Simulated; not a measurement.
Structure: TlBiS2 (from a published structure), at its r2SCAN+rVV10 minimum. Space group R-3m (No. 166), trigonal; a = 4.097 Å, c = 22.046 Å in the conventional setting, 26.71 Å³ an atom. Tl is surrounded by 6 S at 3.17 Å; Bi is surrounded by 6 S at 2.84 Å; S is surrounded by 3 Bi at 2.84 Å and 3 Tl at 3.17 Å.

```cif
data_structure
_symmetry_space_group_name_H-M 'R-3m:H'
_symmetry_Int_Tables_number 166
_cell_length_a 4.0974
_cell_length_b 4.0974
_cell_length_c 22.0460
_cell_angle_alpha 90.000
_cell_angle_beta 90.000
_cell_angle_gamma 120.000
_cell_volume 320.54
loop_
_atom_site_label
_atom_site_type_symbol
_atom_site_symmetry_multiplicity
_atom_site_Wyckoff_symbol
_atom_site_fract_x
_atom_site_fract_y
_atom_site_fract_z
_atom_site_occupancy
Tl1 Tl 3 b 0.66667 0.33333 0.83333 1
Bi1 Bi 3 a 0.00000 0.00000 0.00000 1
S1 S 6 c 0.33333 0.66667 0.92890 1
```

The questions ask for values computed with an electronic-structure code on this geometry. No magnetic order; the structure comes from an open crystallographic database, the properties from the calculation.

Given (8×8×8 mesh): PBE gives a direct gap of 0.39 eV at Γ.

(1) How does the gap change from PBE to LDA (8×8×8)?

(2) How does the gap change from PBE to PBE+SOC (8×8×8)?

(3) Estimate the gap with r2SCAN on 8×8×8.

(4) Roughly how does the cost of the LDA run (8×8×8) compare with r2SCAN's (8×8×8)?

Answers

(1) With LDA the gap is 0.26 eV and direct, at Γ. The gap differs by -0.13 eV from PBE's.

(2) With PBE+SOC the gap is 0.08 eV and direct, at Γ. (This is within a few times the smearing of 0.02 eV, so the filling near the edges can be smeared.) The gap differs by -0.31 eV from PBE's.

(3) With r2SCAN the gap is 0.62 eV and direct, at Γ. The gap differs by +0.23 eV from PBE's.

(4) About 0.3 times as much (5 core-seconds against 20 core-seconds, on a shared machine).

Only the levels marked +SOC include spin-orbit coupling.

Gaps or overlaps of about a tenth of an eV are at the limit of these meshes: between the points read a gap can be smaller or closed.

Gaps under 0.1 eV (PBE+SOC) can't be told from a closed one: the bands may be in normal order or already inverted, which a gap's size doesn't show.
